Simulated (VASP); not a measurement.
# AlCu3 (Fm-3m) in VASP: notebook

The runs below take AlCu3 through single point, with PBE.

Program: VASP 6.6.1. These are calculated values, not measurements. Logs are shortened: lines on timing, memory, paths and dates and some standing lists are left out, and cuts for length are marked.

## 1. Starting point

The structure is cubic, space group Fm-3m (No. 225). The conventional cell has a = 5.776 Å, b = 5.776 Å, c = 5.776 Å, α = 90.00°, β = 90.00°, γ = 90.00°. Cu (site symmetry -43m) has 4 Al at 2.50 Å and 4 Cu at 2.50 Å as nearest neighbours. Cu (site symmetry m-3m) is surrounded by 8 Cu at 2.50 Å. Around Al (site symmetry m-3m) lie 8 Cu at 2.50 Å.

The cell comes from a database or a generator and needn't be the stable form of this composition.

## 2. Single point, PBE

Contents of INCAR:

```
  PREC = Accurate
  ENCUT = 450
  EDIFF = 1E-6
  ISMEAR = 0
  SIGMA = 0.1
  LREAL = Auto
  LASPH = T
  NELM = 100
  ALGO = Normal
  ISIF = 2
  LWAVE = F
  LCHARG = F
  GGA = PE
  NBANDS = 26
  ADDGRID = F
```

Contents of KPOINTS:

```
Automatic mesh
0
Gamma
  4 4 4
```

Contents of POSCAR:

```
AlCu3
1.0
    0.0000000000      2.8880109880      2.8880109880
    2.8880109880      0.0000000000      2.8880109880
    2.8880109880      2.8880109880      0.0000000000
Cu Al
3 1
Direct
    0.7356810000      0.7300070000      0.7614400000
    0.2731870000      0.2520390000      0.2306780000
    0.5098200000      0.5036970000      0.4975940000
   -0.0032560000      0.0106290000     -0.0174080000
```

Potentials or basis: VASP PAW PBE potentials, release 64 (Cu, Al).

On the command line:

```sh
cat potpaw_PBE.64/Cu/POTCAR potpaw_PBE.64/Al/POTCAR > POTCAR
mpirun -np 1 vasp_std > vasp.out
```

OUTCAR:

```text
PREC = Accurate
   ENCUT = 450
   EDIFF = 1E-6
   ISMEAR = 0
   LREAL = Auto
   LASPH = T
   NELM = 100
   ISIF = 2
   GGA = PE

 Found     36 irreducible k-points:

 Following reciprocal coordinates:
            Coordinates               Weight
  0.000000  0.000000  0.000000      1.000000
  0.250000  0.000000  0.000000      2.000000
  0.000000  0.250000  0.000000      2.000000
  0.000000  0.000000  0.250000      2.000000
  0.250000  0.250000  0.250000      2.000000
  0.500000  0.000000  0.000000      1.000000
   k-points           NKPTS =     36   k-points in BZ     NKDIM =     36   number of bands    NBANDS=     26
   number of dos      NEDOS =    301   number of ions     NIONS =      4
   total plane-waves  NPLWV =  21952
   dimension x,y,z NGX =    28 NGY =   28 NGZ =   28
   dimension x,y,z NGXF=    56 NGYF=   56 NGZF=   56
   ions per type =               3   1
   NGX,Y,Z   is equivalent  to a cutoff of  11.40, 11.40, 11.40 a.u.
   NGXF,Y,Z  is equivalent  to a cutoff of  22.79, 22.79, 22.79 a.u.
 SYSTEM =  unknown system
   PREC   = accura    normal or accurate (medium, high low for compatibility)
   ISTART =      0    job   : 0-new  1-cont  2-samecut
   ICHARG =      2    charge: 1-file 2-atom 10-const
   ISPIN  =      1    spin polarized calculation?
   LNONCOLLINEAR =      F non collinear calculations
   LSORBIT =      F    spin-orbit coupling
   LASPH  =      T    aspherical Exc in radial PAW
   ENCUT  =  450.0 eV  33.07 Ry    5.75 a.u.   7.06  7.06  7.06*2*pi/ulx,y,z
   NELM   =    100;   NELMIN=  2; NELMDL= -5     # of ELM steps
   EDIFF  = 0.1E-05   stopping-criterion for ELM
   LREAL  =      T    real-space projection
   EDIFFG = 0.1E-04   stopping-criterion for IOM
   NSW    =      0    number of steps for IOM
   IBRION =     -1    ionic relax: 0-MD 1-quasi-New 2-CG
   NFREE  =      0    steps in history (QN), initial steepest desc. (CG)
   ISIF   =      2    stress and relaxation
   ISYM   =      2    0-nonsym 1-usesym 2-fastsym
   POTIM  = 0.5000    time-step for ionic-motion
   TEBEG  =    0.0;   TEEND  =   0.0 temperature during run
   PSTRESS=    0.0 pullay stress
   NELECT =      36.0000    total number of electrons
   NUPDOWN=      -1.0000    fix difference up-down
   EMIN   =  10.00;   EMAX   =-10.00  energy-range for DOS
   EFERMI =   0.00;   METHOD = LEGACY
   ISMEAR =     0;   SIGMA  =   0.10  broadening in eV -4-tet -1-fermi 0-gaus
   EFERMI_NEDOS =   21; number of points for ismear=-14 and -15
   IALGO  =     38    algorithm
   IMIX   =      4    mixing-type and parameters
     AMIX     =   0.40;   BMIX     =  1.00
     AMIX_MAG =   1.60;   BMIX_MAG =  1.00
  volume/ion in A,a.u.               =      12.04        81.28
  Fermi-wavevector in a.u.,A,eV,Ry     =   1.485594  2.807366 30.027919  2.206990
  Thomas-Fermi vector in A             =   2.598986
   LORBIT       =      0    0 simple, 1 ext, 2 COOP (PROOUT), +10 PAW based schemes
   GGA     = PE    functional components
   LHFCALC =     F    Hartree Fock is set to
   AEXX    =    0.0000 exact exchange contribution
   IVDW    =     0    specifies the selected vdW correction
   LEPSILON=     F    determine dielectric tensor
   LRPA    =     F    only Hartree local field effects (RPA)
 non-spin polarized calculation
 Gauss-broadening in eV      SIGMA  =   0.10
  energy-cutoff  :      450.00
  volume of cell :       48.18
 maximum number of plane-waves:      1056
   NGX = 15   NGY = 15   NGZ = 15

 number of electron      36.0000004 magnetization

 Free energy of the ion-electron system (eV)
  ---------------------------------------------------
  ext. energy  EPLUGINS =         0.00000000
  ---------------------------------------------------
  free energy    TOTEN  =       -15.45094952 eV

  energy without entropy =      -15.43487846  energy(sigma->0) =      -15.44291399

 E-fermi :   8.5232     XC(G=0): -12.3193

 val. band max:        8.5217611386   @ k =   0.2500  -0.2500  -0.2500
 cond. band min:       8.5238649110   @ k =  -0.2500   0.2500  -0.2500
 fundamental gap:      0.0021037724
 Fermi energy:         8.5231691441

 k-point     1 :       0.0000    0.0000    0.0000
  band No.  band energies     occupation
      1      -1.9258      2.00000
      2       3.9165      2.00000
      3       3.9644      2.00000
      4       4.0389      2.00000
      5       4.0683      2.00000
      6       4.1040      2.00000
[... 18 lines left out ...]
     25      15.4291      0.00000
     26      15.6661      0.00000

 k-point     2 :       0.2500    0.0000    0.0000
  band No.  band energies     occupation
      1      -1.0711      2.00000
      2       3.6071      2.00000
      3       3.9508      2.00000
      4       3.9667      2.00000
      5       4.3638      2.00000
      6       4.4369      2.00000
[... 18 lines left out ...]
     25      15.8778      0.00000
     26      16.7922      0.00000

 k-point     3 :       0.0000    0.2500    0.0000
  band No.  band energies     occupation
      1      -1.0712      2.00000
      2       3.6165      2.00000
      3       3.9477      2.00000
      4       3.9681      2.00000
      5       4.3471      2.00000
      6       4.4414      2.00000
[... 18 lines left out ...]
     25      15.8962      0.00000
     26      16.8015      0.00000

 k-point     4 :       0.0000    0.0000    0.2500
  band No.  band energies     occupation
      1      -1.0739      2.00000
      2       3.6659      2.00000
      3       3.9318      2.00000
      4       3.9491      2.00000
      5       4.3491      2.00000
      6       4.4013      2.00000
[... 18 lines left out ...]
     25      15.9412      0.00000
     26      16.8258      0.00000

 k-point     5 :       0.2500    0.2500    0.2500
  band No.  band energies     occupation
      1      -1.0739      2.00000
      2       3.6629      2.00000
      3       3.9303      2.00000
      4       3.9521      2.00000
      5       4.3487      2.00000
      6       4.4110      2.00000
[... 18 lines left out ...]
     25      15.9347      0.00000
     26      16.8238      0.00000

 k-point     6 :       0.5000    0.0000    0.0000
  band No.  band energies     occupation
      1       1.1366      2.00000
      2       1.4185      2.00000
      3       4.0739      2.00000
      4       4.0930      2.00000
      5       4.6346      2.00000
      6       4.6953      2.00000
[... 18 lines left out ...]
     25      19.4243      0.00000
     26      20.6205      0.00000

 [... further k-points ...]
[... 5 lines left out ...]
  --------------------------------------------------------------------------------------
  -------------------------------------------------------------------------------------
  Total        2.2226211      2.2131265      2.0727495      0.0595125     -0.0204484      0.0508865
  in kB       73.9178785     73.6021147     68.9335872      1.9792104     -0.6800536      1.6923368
  external PRESSURE =      72.1511935 kB  Pullay stress =       0.0000000 kB

 VOLUME and BASIS-vectors are now :
 -----------------------------------------------------------------------------
  energy-cutoff  :      450.00
  volume of cell :       48.18
      direct lattice vectors                 reciprocal lattice vectors
     0.000000000  2.888010988  2.888010988    -0.173129535  0.173129535  0.173129535
     2.888010988  0.000000000  2.888010988     0.173129535 -0.173129535  0.173129535
     2.888010988  2.888010988  0.000000000     0.173129535  0.173129535 -0.173129535

 POSITION                                       TOTAL-FORCE (eV/Angst)
 -----------------------------------------------------------------------------------
      4.30732      4.32370      4.23292         0.244501     -0.053002      0.843228
      1.39409      1.45517      1.51686         0.310360     -0.202642     -0.310387
      2.89174      2.90942      2.92705        -0.329241     -0.257852     -0.327559
      2.86843      5.71634      2.90930        -0.225619      0.513496     -0.205282
 -----------------------------------------------------------------------------------
    total drift:                               -0.003389      0.002805      0.002578

  FREE ENERGIE OF THE ION-ELECTRON SYSTEM (eV)
  ---------------------------------------------------
  free  energy   TOTEN  =       -15.4509495152 eV

  energy  without entropy=      -15.4348784609  energy(sigma->0) =      -15.44291399
```

It took 77 s on 1 thread of Intel Xeon Platinum 8259CL at 2.50GHz (Skylake/Cascade Lake), shared host; peak memory 0.17 GiB.

These settings aren't checked as converged: the numbers below hold their error.

Results:

```
Free energy            : -15.4509 eV
Pressure               : 7.2 GPa
Largest force          : 0.880 eV/Å
Band gap on the k mesh : none (metal or under the smearing width)
```

Caveat: the k mesh is coarse (spacing up to 0.47 Å⁻¹), so the values aren't converged.

## 3. Single point, PBE

Changes to INCAR since step 2:

```diff
@@ -2,6 +2,6 @@
   ENCUT = 450
-  EDIFF = 1E-6
+  EDIFF = 0.01
   ISMEAR = 0
   SIGMA = 0.1
-  LREAL = Auto
+  LREAL = F
   LASPH = T
```

KPOINTS is that of step 2.

Contents of POSCAR:

```
AlCu3
1.0
    0.0000000000      2.8880109880      2.8880109880
    2.8880109880      0.0000000000      2.8880109880
    2.8880109880      2.8880109880      0.0000000000
Cu Al
3 1
Direct
    0.7500000000      0.7500000000      0.7500000000
    0.2500000000      0.2500000000      0.2500000000
    0.5000000000      0.5000000000      0.5000000000
    0.0000000000      0.0000000000      0.0000000000
```

Potentials or basis: VASP PAW PBE potentials, release 64 (Cu, Al).

On the command line:

```sh
cat potpaw_PBE.64/Cu/POTCAR potpaw_PBE.64/Al/POTCAR > POTCAR
mpirun -np 1 vasp_std > vasp.out
```

It took 8.6 s on 1 thread of Intel Xeon Platinum 8259CL at 2.50GHz (Skylake/Cascade Lake), shared host; peak memory 0.15 GiB.

The run converged, but some of its settings lie outside the range that counts as converged, so its numbers aren't taken as properties of the crystal.

What came out:

```
Free energy            : -15.5351 eV
Pressure               : 9.7 GPa
Band gap on the k mesh : none (metal or under the smearing width)
```

Caveat: the k mesh is coarse (spacing up to 0.47 Å⁻¹), so the values aren't converged.

## 4. Single point, PBE

INCAR is that of step 3.

KPOINTS is that of step 3.

Contents of POSCAR:

```
AlCu3
1.0
    0.0000000000      2.8880109880      2.8880109880
    2.8880109880      0.0000000000      2.8880109880
    2.8880109880      2.8880109880      0.0000000000
Cu Al
3 1
Direct
    0.7356810000      0.7300070000      0.7614400000
    0.2731870000      0.2520390000      0.2306780000
    0.5098200000      0.5036970000      0.4975940000
   -0.0032560000      0.0106290000     -0.0174080000
```

On the command line:

```sh
cat potpaw_PBE.64/Cu/POTCAR potpaw_PBE.64/Al/POTCAR > POTCAR
mpirun -np 1 vasp_std > vasp.out
```

It took 24 s on 1 thread of Intel Xeon Platinum 8259CL at 2.50GHz (Skylake/Cascade Lake), shared host; peak memory 0.17 GiB.

The run converged, but some of its settings lie outside the range that counts as converged, so its numbers aren't taken as properties of the crystal.

What came out:

```
Free energy            : -15.4488 eV
Pressure               : 9.4 GPa
Largest force          : 0.891 eV/Å
Band gap on the k mesh : none (metal or under the smearing width)
```

Caveat: the k mesh is coarse (spacing up to 0.47 Å⁻¹), so the values aren't converged.

## 5. Single point, PBE

Changes to INCAR since step 4:

```diff
@@ -2,3 +2,3 @@
   ENCUT = 450
-  EDIFF = 0.01
+  EDIFF = 0.001
   ISMEAR = 0
```

KPOINTS is that of step 4.

Contents of POSCAR:

```
AlCu3
1.0
    0.0000000000      2.8880109880      2.8880109880
    2.8880109880      0.0000000000      2.8880109880
    2.8880109880      2.8880109880      0.0000000000
Cu Al
3 1
Direct
    0.7500000000      0.7500000000      0.7500000000
    0.2500000000      0.2500000000      0.2500000000
    0.5000000000      0.5000000000      0.5000000000
    0.0000000000      0.0000000000      0.0000000000
```

On the command line:

```sh
cat potpaw_PBE.64/Cu/POTCAR potpaw_PBE.64/Al/POTCAR > POTCAR
mpirun -np 1 vasp_std > vasp.out
```

Run time: 8.4 s. Hardware: 1 thread of Intel Xeon Platinum 8259CL at 2.50GHz (Skylake/Cascade Lake), shared host; peak memory 0.15 GiB.

These settings aren't checked as converged: the numbers below hold their error.

Results:

| Item | Value |
| --- | --- |
| Free energy | -15.5352 eV |
| Pressure | 7.5 GPa |
| Band gap on the k mesh | none (metal or under the smearing width) |

Caveat: the k mesh is coarse (spacing up to 0.47 Å⁻¹), so the values aren't converged.

## 6. For comparison

An earlier run on the cell as given: functional PBEsol; potentials or basis VASP PAW PBE potentials, release 64 (Cu, Al); cutoff 520 eV; k mesh 8 × 8 × 8; occupations fermi-dirac, width 0.05 eV; no spin polarisation.

* Pressure: 0.0 GPa
* Band gap on the k mesh: none (metal or under the smearing width)
